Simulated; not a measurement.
# Polymorphs of P₃Ir

The calculation used an electronic-structure code, DFT PBE, scalar-relativistic, plane waves, PAW. Settings: cutoff 420 eV, Γ-centred meshes spaced at most about 0.3 Å⁻¹, and about 0.25 Å⁻¹ or finer for metals (2π included), Gaussian smearing. No spin polarisation.

The zero of energy is the elements' standard structures at the same level; no fitted shifts are applied. The references include black phosphorus.

All energies are static (0 K, no zero-point motion). Only the structures computed here compete, so a lower one can exist. No dispersion correction is applied, so the spacing and binding between layers, chains or molecules are poorly described (P6_3/mmc), and this can change margins and order among such cells. Spin–orbit coupling, which can matter for Ir, is left out. Kohn–Sham gaps at this level usually fall short of measured ones. The reference form of P is held partly by dispersion forces, which this level lacks.

Invented guesses and database cells were relaxed alike, and ends that match in structure were merged. ΔE counts from the first row. Coordination counts P atoms around Ir (those within 1.25 times the shortest such distance or 1.15 times the sum of covalent radii; a plus sign parts nearer from farther groups). The ends were matched against large subsets of the Crystallography Open Database and the Materials Project, so a missing match doesn't prove that a structure is unreported.

```tsv
#	reached from	type and space group	atoms	Å³/atom	coordination	ΔE (meV/atom)	gap on mesh (eV)	in databases
1	a Materials Project cell	Im-3 (No. 204)	16	16.5	Ir 6	0	0.13	Materials Project
2	ScCl3 type (R-3)	R-3 (No. 148)	8	19.6	Ir 6	464	0.59	no match
3	GeP3 type (R-3m)	R-3m (No. 166)	8	15.2	Ir 3+3	535	0.00	no match
4	random cell	Im-3m (No. 229)	4	14.5	Ir 6	618	0.00	no match
5	Na3As type (P6_3/mmc)	P6_3/mmc (No. 194)	8	22.1	Ir 3+6	886	0.23	no match
6	random cell	P4/mmm (No. 123)	4	14.1	Ir 8	1065	0.00	no match
7	BiF3 (D0_3) type (Fm-3m)	BiF3 (D0_3), Fm-3m (No. 225)	4	14.0	Ir 8+6	1133	0.00	no match
```

The lowest: Space group Im-3 (No. 204), cubic, a = 8.080 Å. P has 2 P at 2.26–2.35 Å and 2 Ir at 2.36 Å; Ir has 6 P at 2.36 Å. Its energy over the elements is −0.681 eV/atom. A negative formation energy is needed for stability but isn't enough: competing phases decide. Materials Project cells can be hypothetical, and an observed structure of this formula, if there is one, may be missing.

```cif
data_structure
_symmetry_space_group_name_H-M 'P 1'
_symmetry_Int_Tables_number 1
_cell_length_a 6.9972
_cell_length_b 6.9972
_cell_length_c 6.9972
_cell_angle_alpha 109.471
_cell_angle_beta 109.471
_cell_angle_gamma 109.471
_cell_volume 263.73
loop_
_atom_site_label
_atom_site_type_symbol
_atom_site_fract_x
_atom_site_fract_y
_atom_site_fract_z
_atom_site_occupancy
P1 P 0.13969 0.78519 0.64550 1
P2 P 0.13969 0.49420 0.35450 1
P3 P 0.86031 0.50580 0.64550 1
P4 P 0.35450 0.13969 0.49420 1
P5 P 0.86031 0.21481 0.35450 1
P6 P 0.64550 0.13969 0.78519 1
P7 P 0.50580 0.64550 0.86031 1
P8 P 0.64550 0.86031 0.50580 1
P9 P 0.49420 0.35450 0.13969 1
P10 P 0.35450 0.86031 0.21481 1
P11 P 0.21481 0.35450 0.86031 1
P12 P 0.78519 0.64550 0.13969 1
Ir1 Ir 0.50000 0.00000 0.00000 1
Ir2 Ir 0.50000 0.50000 0.50000 1
Ir3 Ir 0.00000 0.50000 0.00000 1
Ir4 Ir 0.00000 0.00000 0.50000 1
```

The second: Space group R-3 (No. 148), trigonal, a = 6.592 Å, c = 12.497 Å. P is surrounded by 2 P at 2.29 Å and 2 Ir at 2.37–2.41 Å; around Ir lie 6 P at 2.37–2.41 Å. Counting P atoms around Ir, the first and the second both have Ir 6. The first and the second both hold P–P units of three or more atoms. Cells relaxed within their symmetry can be saddle points. Some structure types and database cells were kept out of the candidates from the start, so a known form may be missing.
